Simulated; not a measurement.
# HgPt: the change of pressure and energy less free atoms with volume scale

All results are calculated. Periodic Kohn-Sham DFT of a crystal at fixed atoms, scaled to volume_scale times the given cell; pressure positive in compression, energy less spherical unpolarised free atoms, largest_vzz the field gradient of largest size among the nuclei.

The cell before it is scaled or strained (space group P4/mmm, No. 123):
```
HgPt
1.0
      3.0237     0.0000     0.0000
      0.0000     3.0237     0.0000
      0.0000     0.0000     3.9877
Hg Pt
1 1
Direct
  0.00000 0.00000 0.00000
  0.50000 0.50000 0.50000
```

Settings of every row: method all-electron LAPW; functional PBE; relativity scalar; k mesh 12x12x9; filling fermi-dirac; smearing width 0.05 eV; basis error target 1 meV/atom; nucleus gaussian.

Atom start moment: 0 on all atoms.

Limits: no spin-orbit coupling on heavy atoms; the cell comes from a prototype or a list of computed structures and needn't be the stable phase.

| row | volume scale | V (Å³/atom) | pressure (GPa) | energy less free atoms (eV/atom) |
| --- | --- | --- | --- | --- |
| 1 | 0.95 | 17.318 | 6.867 | -3.0885 |
| 2 | 0.975 | 17.774 | 2.412 | -3.1016 |
| 3 | 1 | 18.229 | -1.346 | -3.1029 |
| 4 | 1.025 | 18.685 | ? | ? |
| 5 | 1.05 | 19.141 | -7.139 | -3.0778 |

Question: what pressure and energy less free atoms should row 4 give?

Worked fit of pressure. Take u = (V_r/V)^(2/3) − 1 with V_r = 18.002 Å³ an atom, which is twice the finite (Eulerian) strain; such expansions in the strain, on which the Birch-Murnaghan equation of state is built, carry the rest volume and the bulk modulus. The shown rows have u = 0.02616, 0.00853, -0.00832, -0.04007. Least squares give pressure = 0.45 + 223.186 × u + 843.59 × u² GPa; a straight line predicts inner rows, each left out in turn, worse (root mean square 0.58 against 0.0064 GPa). The rows lie off it by 0.001, -0.003, 0.003, 0.000. The pressure vanishes at u = -0.0020, or V = 18.06 Å³ an atom, and there the bulk modulus at fixed shape and fractions is B = −V dP/dV = (2/3)(1 + u) dP/du = 146 GPa. Letting shape and atoms relax would as a rule lower it, by much in layered, chain or molecular crystals. The withheld row has u = -0.02452, so the fit gives 0.45 + 223.186 × (-0.02452) + 843.59 × (-0.02452)² = -4.515 GPa.

The calculation gave -4.501 GPa. The fit lies 0.014 GPa (0.1 % of the column's range) below it; its largest miss of a shown row is 0.003 GPa.

Worked fit of energy less free atoms. Take u = (V_r/V)^(2/3) − 1 with V_r = 18.002 Å³ an atom, which is twice the finite (Eulerian) strain; such expansions in the strain, on which the Birch-Murnaghan equation of state is built, carry the rest volume and the bulk modulus. The shown rows have u = 0.02616, 0.00853, -0.00832, -0.04007. Least squares give energy less free atoms = −3.10354 + 0.0924 × u + 18.355 × u² eV/atom; a straight line predicts inner rows, each left out in turn, worse (root mean square 0.013 against 0.00036 eV/atom). The rows lie off it by 0.0001, -0.0002, 0.0001, 0.0000. Its lowest point lies at u = -0.0025, or V = 18.07 Å³ an atom, and the curvature there gives the bulk modulus at fixed shape and fractions, B = (4/9)(1 + u)² E″(u)/V = 144 GPa. Letting shape and atoms relax would as a rule lower it, by much in layered, chain or molecular crystals. The withheld row has u = -0.02452, so the fit gives −3.10354 + 0.0924 × (-0.02452) + 18.355 × (-0.02452)² = -3.0948 eV/atom.

The calculation gave -3.0945 eV/atom. The fit lies 0.0003 eV/atom (1.2 % of the column's range) below it; its largest miss of a shown row is 0.0002 eV/atom.

Time and hardware: 5 timed runs behind this (inputs of 2 atoms) took 30 to 43 s of wall time each (median 31 s), on one thread of Intel Xeon 6975P-C (Granite Rapids). Launch command: `dft run input.yaml --threads 1 --pin off --max-ram 2048MiB --backend cpu --events-out ev --progress --plain --runs-dir out`. The hosts were shared, and the program was a development build.
